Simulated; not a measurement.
The system is SiO2 (Cristobalite).

```
CELL_PARAMETERS angstrom
4.98200 0.00000 0.00000
0.00000 4.98200 0.00000
0.00000 0.00000 6.96300
ATOMIC_POSITIONS crystal
Si 0.79897 0.20103 0.75000
Si 0.70103 0.70103 0.50000
Si 0.20103 0.79897 0.25000
Si 0.29897 0.29897 0.00000
O 0.10347 0.23989 0.82187
O 0.26011 0.60347 0.07187
O 0.89653 0.76011 0.32187
O 0.73989 0.39653 0.57187
O 0.60347 0.26011 0.92813
O 0.76011 0.89653 0.67813
O 0.39653 0.73989 0.42813
O 0.23989 0.10347 0.17813
```

Below is the output of the program for this cell. Logs are shortened: lines on timing, memory, paths and dates and some standing lists are left out, and cuts for length are marked.

```text
Warning: RAYON_NUM_THREADS=4 ignored (pool sized by the plan → 4); use --threads N
Engine: dft, x86_64-unknown-linux-gnu
Pseudopotentials: kind: paw
Pseudopotential: Si, paw, valence charge 4, recommended cutoff 500 eV (meta_gga), Si.paw
Pseudopotential: O, paw, valence charge 6, recommended cutoff 500 eV (meta_gga), O.paw
Functional definition: r2SCAN
  parameter k0 = 0.174
  parameter k1 = 0.065
  parameter a1 = 4.9479
  exchange = r2scan_x(k0 = k0, k1 = k1, a1 = a1)
  correlation = r2scan_c
Crystal: 12 atoms, lattice volume = 172.824 Å³
Basis set: ecut = 500 eV, 4373 PW (Γ), exchange–correlation on 160×160×216 points (64 copies of the dense FFT grid, shifted against one another)
Bands: 44, of which v1, the nominal top of the filled ones, is band 32 counted from 1 (31 counted from 0)
Symmetry: 8 space group operations
Space group: P41212 (ITA 92), of the structure as read, at distance tolerance 5.6e-5 Å
k-points: 30 of 144 (time reversal used)
[... 118 lines left out ...]
  atom  12  O     -0.00062669     0.00144894    -0.00051834
  max |Σ_I F_I| component: 1.13e-17 eV/Å
--- Stress (GPa, compression-positive) ---
       -0.001004      -0.000000       0.000000
       -0.000000      -0.001004       0.000000
        0.000000       0.000000      -0.017975
  P = ⅓ Tr σ = -0.0067 GPa (-0.067 kbar)
--- Band table (eV; the first three rows and the last of 30) ---
  k-point 0: bands = ["-19.5011", "-18.6013", "-18.6013", "-17.4684", "-17.4238", "-17.4191", "-17.4102", "-17.4102", "-8.6298", "-6.5262", "-6.5262", "-4.9309", "-4.8169", "-4.8169", "-4.3120", "-4.1554", "-2.0858", "-2.0571", "-2.0571", "-1.4858", "-1.4049", "-1.1009", "-0.8793", "-0.8517", "-0.8517", "-0.3972", "-0.3972", "-0.3424", "0.2349", "0.6200", "0.6200", "0.9259", "7.2658", "10.5630", "10.5630", "11.0403", "11.0403", "11.5118", "11.9556", "12.8491", "12.9030", "12.9030", "13.2351", "13.4949"]
  k-point 1: bands = ["-19.4376", "-18.9645", "-18.2061", "-17.5683", "-17.4215", "-17.4181", "-17.4121", "-17.4116", "-8.4561", "-7.2894", "-5.8253", "-5.0220", "-4.7894", "-4.7059", "-4.4188", "-4.2583", "-2.0305", "-2.0276", "-1.9310", "-1.4395", "-1.3361", "-1.0777", "-1.0330", "-0.9437", "-0.8863", "-0.7723", "-0.2077", "0.0507", "0.2802", "0.4229", "0.5923", "0.8112", "7.6227", "9.6945", "10.8621", "11.2554", "11.4218", "11.5459", "11.7100", "12.7007", "12.7275", "13.0306", "13.1626", "13.2551"]
  k-point 2: bands = ["-19.2530", "-19.2530", "-17.8375", "-17.8375", "-17.4162", "-17.4162", "-17.4154", "-17.4154", "-7.9755", "-7.9755", "-5.3100", "-5.3100", "-4.6309", "-4.6309", "-4.4901", "-4.4901", "-1.9822", "-1.9822", "-1.6254", "-1.6254", "-1.1815", "-1.1815", "-0.9946", "-0.9946", "-0.9908", "-0.9908", "0.0880", "0.0880", "0.3834", "0.3834", "0.5292", "0.5292", "8.5448", "8.5448", "11.2733", "11.2733", "11.5048", "11.5048", "12.2877", "12.2877", "12.4578", "12.4578", "13.2812", "13.2812"]
  k-point 29: bands = ["-18.5660", "-18.5660", "-18.5660", "-18.5660", "-17.4822", "-17.4822", "-17.4822", "-17.4822", "-6.5629", "-6.5629", "-6.5629", "-6.5629", "-4.1865", "-4.1865", "-4.1865", "-4.1865", "-2.0905", "-2.0905", "-2.0905", "-2.0905", "-1.3450", "-1.3450", "-1.3450", "-1.3450", "-0.4364", "-0.4364", "-0.4364", "-0.4364", "0.3061", "0.3061", "0.3061", "0.3061", "10.9021", "10.9021", "10.9021", "10.9021", "11.5486", "11.5486", "11.5486", "11.5486", "12.2557", "12.2557", "12.2557", "12.2557"]
--- Relaxed structure (5 steps of the walk, 5 accepted, 1 SCFs on fresh bases) ---
  F+E_penalty+E_count = -7120.30553662 eV   max|allowed force component| = 1.713e-3 eV/Å   (the final SCF, on the basis selected at the relaxed cell)
  cell:  # Å, volume = 172.2128 Å³
    - [4.9855446362421425, 2.368530381213737e-34, 5.864677689151421e-19]
    - [-2.1532094374670335e-35, 4.9855446362421425, 1.722885741437427e-34]
    - [8.19665811914118e-19, 2.407959301389666e-34, 6.928514331665731]
  atoms:
    - { symbol: Si, position: [0.8016498652846498, 0.19835013471535004, 0.7499999999999999] }
    - { symbol: Si, position: [0.69835013471535, 0.69835013471535, 0.4999999999999999] }
    - { symbol: Si, position: [0.19835013471535004, 0.8016498652846498, 0.24999999999999994] }
    - { symbol: Si, position: [0.3016498652846499, 0.3016498652846499, -5.321946805617359e-20] }
    - { symbol: O, position: [0.10773935222145685, 0.23849060598701993, 0.8192835630814695] }
    - { symbol: O, position: [0.26150939401297996, 0.6077393522214567, 0.06928356308146971] }
    - { symbol: O, position: [0.892260647778543, 0.7615093940129798, 0.3192835630814696] }
    - { symbol: O, position: [0.73849060598702, 0.392260647778543, 0.5692835630814695] }
    - { symbol: O, position: [0.6077393522214567, 0.26150939401297996, 0.9307164369185299] }
    - { symbol: O, position: [0.7615093940129798, 0.892260647778543, 0.68071643691853] }
    - { symbol: O, position: [0.392260647778543, 0.73849060598702, 0.4307164369185302] }
    - { symbol: O, position: [0.23849060598701993, 0.10773935222145685, 0.18071643691853026] }
```

Task: Write the input and the command behind it.

Result: Relaxation of cell and atoms with r2SCAN, no spin polarisation. The files as run (others can give the same):

input.yaml
```yaml
crystal:
  lattice:
    - [4.982, 0.0, 0.0]
    - [0.0, 4.982, 0.0]
    - [0.0, 0.0, 6.963]
  atoms:
    - { symbol: Si, position: [0.79897, 0.20103, 0.75] }
    - { symbol: Si, position: [0.70103, 0.70103, 0.5] }
    - { symbol: Si, position: [0.20103, 0.79897, 0.25] }
    - { symbol: Si, position: [0.29897, 0.29897, 0.0] }
    - { symbol: O, position: [0.10347, 0.23989, 0.82187] }
    - { symbol: O, position: [0.26011, 0.60347, 0.07187] }
    - { symbol: O, position: [0.89653, 0.76011, 0.32187] }
    - { symbol: O, position: [0.73989, 0.39653, 0.57187] }
    - { symbol: O, position: [0.60347, 0.26011, 0.92813] }
    - { symbol: O, position: [0.76011, 0.89653, 0.67813] }
    - { symbol: O, position: [0.39653, 0.73989, 0.42813] }
    - { symbol: O, position: [0.23989, 0.10347, 0.17813] }
hamiltonian:
  xc: r2scan
  pseudopotentials: { kind: paw }
kpoints:
  mp_grid: { grid: [6, 6, 4] }
scf:
  occupations: { method: fermi_dirac, width: 0.05 }
output:
  forces: true
  stress: true
  eigenvalues: true
relax:
  f_tol: 0.01
  max_steps: 40
  cell: { stress_tol: 0.05 }
```

Potentials or basis: built-in PAW.
Launch:
```console
$ dft run input.yaml --threads 4 --pin off --max-ram 11264MiB --backend cpu --events-out ev --progress --plain --runs-dir out
```

Caveat: the plane-wave basis is chosen anew once the cell has moved, so the energies of steps on either side of that aren't comparable; the PAW data sets come from PBE, with cores solved anew for the run's functional, which leaves a small shift of forces and pressure.

The r2SCAN cell relaxation behind this (12 atoms in its input) took 68 s of wall time on 4 threads of Intel Xeon Platinum 8259CL (Skylake/Cascade Lake), with a peak memory of 0.99 GiB. The host was shared, and the program was a development build.
